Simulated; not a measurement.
Crystal: CrB2.

```xyz
3
Lattice="2.9700 0.0000 0.0000 -1.4850 2.5721 0.0000 0.0000 0.0000 3.0700" Properties=species:S:1:pos:R:3 pbc="T T T"
Cr    0.0000    0.0000    0.0000
B     1.4850    0.8574    1.5350
B     0.0000    1.7147    1.5350
```

| Property | Result |
| --- | --- |
| Program | unnamed code |
| Task | relaxation of cell and atoms |
| Functional | revPBE |
| Dispersion | D3(BJ) |
| Potentials or basis | built-in PAW |
| Cutoff | 420 eV (not typed: the program's choice for these potentials) |
| k mesh | 10 × 10 × 9 |
| Occupations | fermi-dirac, width 0.05 eV |
| Spin | collinear spin, ferromagnetic start |
| Starting moments | [3.0, 0.0, 0.0] μB |

At the start: volume 7.82 Å³/atom.

Where does the relaxation end?

It ends after 7 steps and the volume is 7.35 Å³/atom (-6.0 %); space group P6/mmm (No. 191, to 0.05 Å); moment 0.96 μB per cell.

The path:
```tsv
step	energy change (eV)	largest force (eV/Å)	volume (Å³)
1	0.0000	0.0000	23.45
2	-0.0535	0.0000	22.69
3	-0.0684	0.0000	22.02
4	-0.0684	0.0000	22.05
5	-0.0666	0.0000	22.05
6	-0.0666	0.0000	22.04
7	-0.0666	0.0000	22.04
```

Final structure:
```
Cr B
1.0
     2.92758    0.00000    0.00000
    -1.46379    2.53536    0.00000
     0.00000    0.00000    2.96969
Cr B
1 2
Direct
  0.00000 0.00000 0.00000
  0.66667 0.33333 0.50000
  0.33333 0.66667 0.50000
```

Caveat: the plane-wave basis is chosen anew once the cell has moved, so the energies of steps on either side of that aren't comparable; a cell with one magnetic atom can't hold antiferromagnetic order, which such compounds often take; the PAW data sets come from PBE, with cores solved anew for the run's functional, which leaves a small shift of forces and pressure.

The revPBE+D3(BJ) cell relaxation behind this (3 atoms in its input) took 17 s of wall time on 2 threads of Intel Xeon Platinum 8488C (Sapphire Rapids), with a peak memory of 0.4 GiB. The command was `dft run input.yaml --threads 2 --pin off --max-ram 5632MiB --backend cpu --events-out ev --progress --plain --runs-dir out`. The host was shared with other jobs. The program was a development build.
